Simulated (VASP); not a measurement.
# CsI (Pm-3m) in VASP: settings compared

The runs below take CsI through single point, with HSE06, PBE0.

Everything below comes from runs of VASP 6.6.1. Logs are shortened: lines on timing, memory, paths and dates and some standing lists are left out, and cuts for length are marked.

### 1 The cell of the first run

The structure is cubic, space group Pm-3m (No. 221). The conventional cell has a = 4.567 Å, b = 4.567 Å, c = 4.567 Å, α = 90.00°, β = 90.00°, γ = 90.00°. Within 5.2 Å of Cs (site symmetry m-3m) lie 8 I at 3.95 Å and 6 Cs at 4.57 Å. Within 5.2 Å of I (site symmetry m-3m) lie 8 Cs at 3.95 Å and 6 I at 4.57 Å.

### 2 Single point, HSE06

POSCAR

```
CsI
1.0
    4.5667000000      0.0000000000      0.0000000000
    0.0000000000      4.5667000000      0.0000000000
    0.0000000000      0.0000000000      4.5667000000
Cs I
1 1
Direct
    0.0000000000      0.0000000000      0.0000000000
    0.5000000000      0.5000000000      0.5000000000
```

INCAR.step1

```
ALGO     = Normal         # electronic algorithm
EDIFF    = 1E-5           # SCF threshold, eV
ENCUT    = 520            # plane-wave cutoff, eV
GGA      = PE             # functional
ISIF     = 2              # what is computed and relaxed
ISMEAR   = 0              # smearing method
LASPH    = T              # aspherical terms in the spheres
LCHARG   = F              # write CHGCAR
LREAL    = F              # projectors in reciprocal space
LUSENCCL = F            
LWAVE    = T              # write WAVECAR
NBANDS   = 15             # bands
NELM     = 60             # most SCF steps
PREC     = Accurate       # precision mode
SIGMA    = 0.01           # smearing width, eV
```

INCAR.step2

```
ALGO     = Normal         # electronic algorithm
EDIFF    = 1E-6           # SCF threshold, eV
ENCUT    = 520            # plane-wave cutoff, eV
GGA      = PE             # functional
HFSCREEN = 0.2079         # screening, 1/A
ISIF     = 2              # what is computed and relaxed
ISMEAR   = 0              # smearing method
ISTART   = 1            
LASPH    = T              # aspherical terms in the spheres
LCHARG   = F              # write CHGCAR
LHFCALC  = T              # exact exchange
LREAL    = F              # projectors in reciprocal space
LUSENCCL = F            
LWAVE    = F              # write WAVECAR
NBANDS   = 15             # bands
NELM     = 60             # most SCF steps
PREC     = Accurate       # precision mode
PRECFOCK = Normal       
SIGMA    = 0.01           # smearing width, eV
```

KPOINTS

```
k-points
0
Gamma
  4 4 4
```

Potentials or basis: VASP PAW PBE potentials, release 64 (Cs_sv, I).

Command:

```
$ cat potpaw_PBE.64/Cs_sv/POTCAR potpaw_PBE.64/I/POTCAR > POTCAR
$ cp INCAR.step1 INCAR
$ mpirun -np 1 vasp_std > vasp.out
$ cp INCAR.step2 INCAR
$ mpirun -np 1 vasp_std > vasp.out
```

OUTCAR:

```text
EDIFF = 1E-6
   ENCUT = 520
   GGA = PE
   HFSCREEN = 0.2079
   ISIF = 2
   ISMEAR = 0
   ISTART = 1
   LASPH = T
   LHFCALC = T
   LREAL = F
   NELM = 60
   PREC = Accurate
   PRECFOCK = Normal

 ion  position               nearest neighbor table
   1  0.000  0.000  0.000-
   2  0.500  0.500  0.500-

  LATTYP: Found a simple cubic cell.
 ALAT       =     4.5667000000

  Lattice vectors:

 A1 = (   4.5667000000,   0.0000000000,   0.0000000000)
 A2 = (   0.0000000000,   4.5667000000,   0.0000000000)
 A3 = (   0.0000000000,   0.0000000000,   4.5667000000)

Analysis of symmetry for initial positions (statically):
=====================================================================
 Subroutine PRICEL returns:
 Original cell was already a primitive cell.

 Routine SETGRP: Setting up the symmetry group for a
 simple cubic supercell.

 Subroutine GETGRP returns: Found 48 space group operations
 (whereof 48 operations were pure point group operations)
 out of a pool of 48 trial point group operations.

The static configuration has the point symmetry O_h .

Analysis of symmetry for dynamics (positions and initial velocities):
=====================================================================
 Subroutine PRICEL returns:
 Original cell was already a primitive cell.

 Routine SETGRP: Setting up the symmetry group for a
 simple cubic supercell.

 Subroutine GETGRP returns: Found 48 space group operations
 (whereof 48 operations were pure point group operations)
 out of a pool of 48 trial point group operations.

The dynamic configuration has the point symmetry O_h .

 Subroutine INISYM returns: Found 48 space group operations
 (whereof 48 operations are pure point group operations),
 and found     1 'primitive' translations

----------------------------------------------------------------------------------------

                                     Primitive cell

  volume of cell :      95.2374

  direct lattice vectors                    reciprocal lattice vectors
     4.566700000  0.000000000  0.000000000     0.218976504  0.000000000  0.000000000
     0.000000000  4.566700000  0.000000000     0.000000000  0.218976504  0.000000000
     0.000000000  0.000000000  4.566700000     0.000000000  0.000000000  0.218976504

  length of vectors
     4.566700000  4.566700000  4.566700000     0.218976504  0.218976504  0.218976504

  position of ions in fractional coordinates (direct lattice)
     0.000000000  0.000000000  0.000000000
     0.500000000  0.500000000  0.500000000

  ion indices of the primitive-cell ions
   primitive index   ion index
                 1           1
                 2           2

----------------------------------------------------------------------------------------

 KPOINTS: k-points

Automatic generation of k-mesh.
 Grid dimensions read from file:
 generate k-points for:    4    4    4

 Generating k-lattice:

  Cartesian coordinates                     Fractional coordinates (reciprocal lattice)
     0.054744126  0.000000000  0.000000000     0.250000000  0.000000000  0.000000000
     0.000000000  0.054744126  0.000000000     0.000000000  0.250000000  0.000000000
     0.000000000  0.000000000  0.054744126     0.000000000  0.000000000  0.250000000

  Length of vectors
     0.054744126  0.054744126  0.054744126

  Shift w.r.t. Gamma in fractional coordinates (k-lattice)
     0.000000000  0.000000000  0.000000000

 Subroutine IBZKPT returns following result:
 ===========================================

 Found     10 irreducible k-points:

 Following reciprocal coordinates:
            Coordinates               Weight
  0.000000  0.000000  0.000000      1.000000
  0.250000  0.000000  0.000000      6.000000
  0.500000  0.000000  0.000000      3.000000
  0.250000  0.250000  0.000000     12.000000
  0.500000  0.250000  0.000000     12.000000
  0.500000  0.500000  0.000000      3.000000
  0.250000  0.250000  0.250000      8.000000
  0.500000  0.250000  0.250000     12.000000
  0.500000  0.500000  0.250000      6.000000
  0.500000  0.500000  0.500000      1.000000
   k-points           NKPTS =     10   k-points in BZ     NKDIM =     64   number of bands    NBANDS=     15
   number of dos      NEDOS =    301   number of ions     NIONS =      2
   total plane-waves  NPLWV =  46656
   dimension x,y,z NGX =    36 NGY =   36 NGZ =   36
   dimension x,y,z NGXF=    72 NGYF=   72 NGZF=   72
   ions per type =               1   1
   NGX,Y,Z   is equivalent  to a cutoff of  13.11, 13.11, 13.11 a.u.
   NGXF,Y,Z  is equivalent  to a cutoff of  26.21, 26.21, 26.21 a.u.
 SYSTEM =  unknown system
   PREC   = accura    normal or accurate (medium, high low for compatibility)
   ISTART =      1    job   : 0-new  1-cont  2-samecut
   ICHARG =      0    charge: 1-file 2-atom 10-const
   ISPIN  =      1    spin polarized calculation?
   LNONCOLLINEAR =      F non collinear calculations
   LSORBIT =      F    spin-orbit coupling
   LASPH  =      T    aspherical Exc in radial PAW
   ENCUT  =  520.0 eV  38.22 Ry    6.18 a.u.   8.49  8.49  8.49*2*pi/ulx,y,z
   NELM   =     60;   NELMIN=  2; NELMDL=  0     # of ELM steps
   EDIFF  = 0.1E-05   stopping-criterion for ELM
   LREAL  =      F    real-space projection
   EDIFFG = 0.1E-04   stopping-criterion for IOM
   NSW    =      0    number of steps for IOM
   IBRION =     -1    ionic relax: 0-MD 1-quasi-New 2-CG
   NFREE  =      0    steps in history (QN), initial steepest desc. (CG)
   ISIF   =      2    stress and relaxation
   ISYM   =      3    0-nonsym 1-usesym 2-fastsym
   POTIM  = 0.5000    time-step for ionic-motion
   TEBEG  =    0.0;   TEEND  =   0.0 temperature during run
   PSTRESS=    0.0 pullay stress
   NELECT =      16.0000    total number of electrons
   NUPDOWN=      -1.0000    fix difference up-down
   EMIN   =  10.00;   EMAX   =-10.00  energy-range for DOS
   EFERMI =   0.00;   METHOD = LEGACY
   ISMEAR =     0;   SIGMA  =   0.01  broadening in eV -4-tet -1-fermi 0-gaus
   EFERMI_NEDOS =   21; number of points for ismear=-14 and -15
   IALGO  =     38    algorithm
   IMIX   =      1    mixing-type and parameters
     AMIX     =   0.40;   BMIX     =  1.00
     AMIX_MAG =   1.60;   BMIX_MAG =  1.00
  volume/ion in A,a.u.               =      47.62       321.35
  Fermi-wavevector in a.u.,A,eV,Ry     =   0.903328  1.707043 11.102385  0.816002
  Thomas-Fermi vector in A             =   2.026641
   LORBIT       =      0    0 simple, 1 ext, 2 COOP (PROOUT), +10 PAW based schemes
   GGA     = PE    functional components
   LHFCALC =     T    Hartree Fock is set to
   PRECFOCK=normal    Normal, Fast or Accurate (Low or Medium for compatibility)
   ENCUT4O =  -1.0   cutoff for four orbital integrals eV
   NKREDX  =     1    reduce k-point grid by
   NKREDY  =     1    reduce k-point grid by
   NKREDZ  =     1    reduce k-point grid by
   AEXX    =    0.2500 exact exchange contribution
   HFSCREEN=    0.2079 screening length (either q_TF or 0.3 A-1)
   HFSCREENC=   0.2079 screening length for correlation (either q_TF or 0.3 A-1)
   ENCUTFOCK=  -1.0 apply spherical cutoff to Coloumb kernel
   IVDW    =     0    specifies the selected vdW correction
   LEPSILON=     F    determine dielectric tensor
   LRPA    =     F    only Hartree local field effects (RPA)
 non-spin polarized calculation
 Gauss-broadening in eV      SIGMA  =   0.01
  energy-cutoff  :      520.00
  volume of cell :       95.24
 maximum number of plane-waves:      2562
 NGX is ok and might be reduce to    36
  NGX = 28; NGY = 28; NGZ = 28

 number of electron      16.0000003 magnetization

 Free energy of the ion-electron system (eV)
  ---------------------------------------------------
  ext. energy  EPLUGINS =         0.00000000
  ---------------------------------------------------
  free energy    TOTEN  =        -6.30158923 eV

  energy without entropy =       -6.30158923  energy(sigma->0) =       -6.30158923

 E-fermi :   0.2634     XC(G=0):  -6.5183

 val. band max:        0.1138826258   @ k =   0.5000   0.5000   0.0000
 cond. band min:       4.9829476289   @ k =   0.0000   0.0000   0.0000
 fundamental gap:      4.8690650031
 Fermi energy:         0.2633862527

 k-point     1 :       0.0000    0.0000    0.0000
  band No.  band energies     occupation
      1     -21.7366      2.00000
      2     -11.4478      2.00000
      3      -7.4258      2.00000
      4      -7.4258      2.00000
      5      -7.4258      2.00000
      6       0.0181      2.00000
      7       0.0181      2.00000
      8       0.0181      2.00000
      9       4.9829      0.00000
     10       5.2618      0.00000
     11       5.2618      0.00000
     12       9.0878      0.00000
     13       9.0878      0.00000
     14       9.0878      0.00000
     15      11.5277      0.00000

 k-point     2 :       0.2500    0.0000    0.0000
  band No.  band energies     occupation
      1     -21.7228      2.00000
      2     -11.4515      2.00000
      3      -7.4969      2.00000
      4      -7.3908      2.00000
      5      -7.3908      2.00000
      6      -0.8639      2.00000
      7      -0.0573      2.00000
      8      -0.0573      2.00000
      9       5.6548      0.00000
     10       6.1128      0.00000
     11       6.5900      0.00000
     12       8.9727      0.00000
     13       8.9727      0.00000
     14       9.3839      0.00000
     15       9.4593      0.00000
[... 113 lines left out ...]
      3      -7.7478      2.00000
      4      -7.7477      2.00000
      5      -7.5033      2.00000
      6      -1.0503      2.00000
      7      -1.0503      2.00000
      8      -0.6703      2.00000
      9       6.4789      0.00000
     10       7.5995      0.00000
     11       7.6154      0.00000
     12       7.6154      0.00000
     13      10.3124      0.00000
     14      10.3124      0.00000
     15      11.1964      0.00000

 k-point    10 :       0.5000    0.5000    0.5000
  band No.  band energies     occupation
      1     -21.6609      2.00000
      2     -11.1338      2.00000
      3      -7.6812      2.00000
      4      -7.6812      2.00000
      5      -7.6812      2.00000
      6      -1.2776      2.00000
      7      -1.2776      2.00000
      8      -1.2776      2.00000
      9       8.3181      0.00000
     10       8.3181      0.00000
     11       8.3181      0.00000
     12       9.1960      0.00000
     13       9.1960      0.00000
     14       9.1960      0.00000
     15      11.2939      0.00000

------------------------ aborting loop because EDIFF is reached ----------------------------------------

  FORCE on cell =-STRESS in cart. coord.  units (eV):
  Direction    XX          YY          ZZ          XY          YZ          ZX
  --------------------------------------------------------------------------------------
  -------------------------------------------------------------------------------------
  Total        0.3224942      0.3224942      0.3224942      0.0000000      0.0000000     -0.0000000
  in kB        5.4253156      5.4253156      5.4253156      0.0000000      0.0000000     -0.0000000
  external PRESSURE =       5.4253156 kB  Pullay stress =       0.0000000 kB

 VOLUME and BASIS-vectors are now :
 -----------------------------------------------------------------------------
  energy-cutoff  :      520.00
  volume of cell :       95.24
      direct lattice vectors                 reciprocal lattice vectors
     4.566700000  0.000000000  0.000000000     0.218976504  0.000000000  0.000000000
     0.000000000  4.566700000  0.000000000     0.000000000  0.218976504  0.000000000
     0.000000000  0.000000000  4.566700000     0.000000000  0.000000000  0.218976504

 POSITION                                       TOTAL-FORCE (eV/Angst)
 -----------------------------------------------------------------------------------
      0.00000      0.00000      0.00000         0.000000      0.000000      0.000000
      2.28335      2.28335      2.28335         0.000000      0.000000      0.000000
 -----------------------------------------------------------------------------------
    total drift:                               -0.000001     -0.000001     -0.000001

  FREE ENERGIE OF THE ION-ELECTRON SYSTEM (eV)
  ---------------------------------------------------
  free  energy   TOTEN  =        -6.3015892338 eV

  energy  without entropy=       -6.3015892338  energy(sigma->0) =       -6.30158923
```

It took 97 s on 1 × NVIDIA H100 80GB with 1 thread of AMD EPYC 7R13 (Zen 3), shared host; peak memory 1.2 GiB.

What came out:

| Item | Value |
| --- | --- |
| Free energy | -6.3016 eV |
| Pressure | 0.5 GPa |
| Band gap on the k mesh | 4.87 eV (least direct gap 4.96 eV) |

Caveat: the PAW data sets were made with another functional, which shifts forces and pressure a little; spin-orbit coupling is left out, which moves the levels of the heavy elements.

### 3 Single point, PBE0

POSCAR is that of step 2.

INCAR.step1

```
  PREC = Accurate
  ENCUT = 520
  EDIFF = 1E-5
  ISMEAR = 0
  SIGMA = 0.01
  LREAL = F
  LASPH = T
  NELM = 60
  ALGO = Normal
  ISIF = 2
  LWAVE = T
  GGA = PE
  NBANDS = 15
  LUSENCCL = F
```

INCAR.step2

```
  PREC = Accurate
  ENCUT = 520
  EDIFF = 1E-6
  ISMEAR = 0
  SIGMA = 0.01
  LREAL = F
  LASPH = T
  NELM = 60
  ALGO = Normal
  ISIF = 2
  LWAVE = F
  LCHARG = T
  GGA = PE
  LHFCALC = T
  AEXX = 0.25
  PRECFOCK = Normal
  LELF = T
  LVHAR = T
  ISTART = 1
  NBANDS = 15
  LUSENCCL = F
```

KPOINTS

```
regular mesh
0
Gamma
  5 5 5
```

Potentials or basis: VASP PAW PBE potentials, release 64 (Cs_sv, I).

Command:

```
$ cat potpaw_PBE.64/Cs_sv/POTCAR potpaw_PBE.64/I/POTCAR > POTCAR
$ cp INCAR.step1 INCAR
$ mpirun -np 1 vasp_std > vasp.out
$ cp INCAR.step2 INCAR
$ mpirun -np 1 vasp_std > vasp.out
```

It took 2.4 min on 1 × NVIDIA H100 80GB with 1 thread of AMD EPYC 7R13 (Zen 3), shared host; peak memory 1.2 GiB.

Results (log left out):

```yaml
Free_energy: -6.8174 eV
Pressure: 0.5 GPa
Band_gap_on_the_k_mesh: 5.61 eV (least direct gap 5.66 eV)
```

Levels at points of the mesh, in eV from the valence-band top:
```csv
k point,band 5,band 6,band 7,band 8,band 9,band 10,band 11,band 12
"(0.00, 0.00, 0.00)",-7.51,-0.05,-0.05,-0.05,5.61,5.91,5.91,9.78
```

Caveat: the PAW data sets were made with another functional, which shifts forces and pressure a little; spin-orbit coupling is left out, which moves the levels of the heavy elements; an odd mesh through Γ misses points on the zone boundary, where band edges can lie.
